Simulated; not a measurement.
Crystal: KFeF3.

```
Fe K F
1.0
     4.11980    0.00000    0.00000
     0.00000    4.11980    0.00000
     0.00000    0.00000    4.11980
Fe K F
1 1 3
Cartesian
  0.0000 0.0000 0.0000
  2.0599 2.0599 2.0599
  0.0000 0.0000 2.0599
  0.0000 2.0599 0.0000
  2.0599 0.0000 0.0000
```

| Quantity | Value |
| --- | --- |
| Program | unnamed code |
| Task | relaxation of cell and atoms |
| Functional | RPBE |
| Dispersion | D3(BJ) |
| Potentials or basis | built-in PAW |
| Cutoff | 420 eV (not typed: the program's choice for these potentials) |
| k mesh | 5 × 5 × 5 |
| Occupations | fermi-dirac, width 0.05 eV |
| Spin | collinear spin, ferromagnetic start |
| Starting moments | [3.0, 0.0, 0.0, 0.0, 0.0] μB |

At the start: volume 13.98 Å³/atom.

Task: Where does the relaxation end?

Result: It ends after 7 steps and the volume is 13.31 Å³/atom (-4.9 %); space group Pm-3m (No. 221, to 0.05 Å); moment 4.00 μB per cell.

Step by step:
| step | energy change (eV) | largest force (eV/Å) | volume (Å³) |
| --- | --- | --- | --- |
| 1 | 0.0000 | 0.0000 | 69.92 |
| 2 | -0.0380 | 0.0000 | 67.91 |
| 3 | -0.0472 | 0.0000 | 66.62 |
| 4 | -0.0470 | 0.0000 | 66.70 |
| 5 | -0.0403 | 0.0000 | 66.70 |
| 6 | -0.0409 | 0.0000 | 66.53 |
| 7 | -0.0407 | 0.0000 | 66.53 |

Final structure:
```
CELL_PARAMETERS angstrom
4.05204 0.00000 0.00000
0.00000 4.05204 0.00000
0.00000 0.00000 4.05204
ATOMIC_POSITIONS crystal
Fe 0.00000 0.00000 0.00000
K 0.50000 0.50000 0.50000
F 0.00000 0.00000 0.50000
F 0.00000 0.50000 0.00000
F 0.50000 0.00000 0.00000
```

Caveat: the plane-wave basis is chosen anew once the cell has moved, so the energies of steps on either side of that aren't comparable; the pressure holds a Pulay correction of +0.5 GPa for the finite cutoff; a cell with one magnetic atom can't hold antiferromagnetic order, which such compounds often take; pairwise dispersion overbinds metals, which lowers pressure and volume; the PAW data sets come from PBE, with cores solved anew for the run's functional, which leaves a small shift of forces and pressure.

Timing: the RPBE+D3(BJ) cell relaxation behind this (5 atoms in its input) took 13 s on 2 threads of Arm Neoverse V2, with a peak memory of 0.34 GiB. Launch command: `dft run input.yaml --threads 2 --pin off --max-ram 5632MiB --backend cpu --events-out ev --progress --plain --runs-dir out`. The host was shared, so the time is rough. The program was a development build.
